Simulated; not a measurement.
Crystal: AlAs.

```
CELL_PARAMETERS angstrom
0.00000 2.83040 2.83040
2.83040 0.00000 2.83040
2.83040 2.83040 0.00000
ATOMIC_POSITIONS crystal
As 0.25000 0.25000 0.25000
Al 0.00000 0.00000 0.00000
```

Program: an electronic-structure code. Alike in all runs: cell as given.

**Question.** Order these runs on this cell by their pressure, lowest first.
A. level HISS; potentials or basis PseudoDojo standard (PBE files); spin off; k mesh 5 × 5 × 5; cutoff (eV) 1143; smearing fermi-dirac 0.025 eV
B. level RPBE; potentials or basis built-in PAW; spin SOC, no magnetisation; k mesh 8 × 8 × 8; cutoff (eV) 420; smearing fermi-dirac 0.15 eV
C. level wPBEh; potentials or basis built-in PAW; spin off; k mesh 5 × 5 × 5; cutoff (eV) 420; smearing gaussian 0.15 eV

**Answer.** A (-1.6 GPa), C (1.4 GPa), B (4.2 GPa).

Caveats: the PAW data sets come from PBE, with cores solved anew for the run's functional, which leaves a small shift of forces and pressure (some runs); the thresholds are loose for stress (some runs); the potentials were made for another functional, which shifts forces and pressure (some runs).

Cost: 3 timed runs behind this (inputs of 2 atoms) needed 9.9 to 94 s of wall time each, on one thread of Arm Neoverse V2. Of these: wPBEh single point, 18 s. The hosts were shared, so the times are rough. The program was a development build.
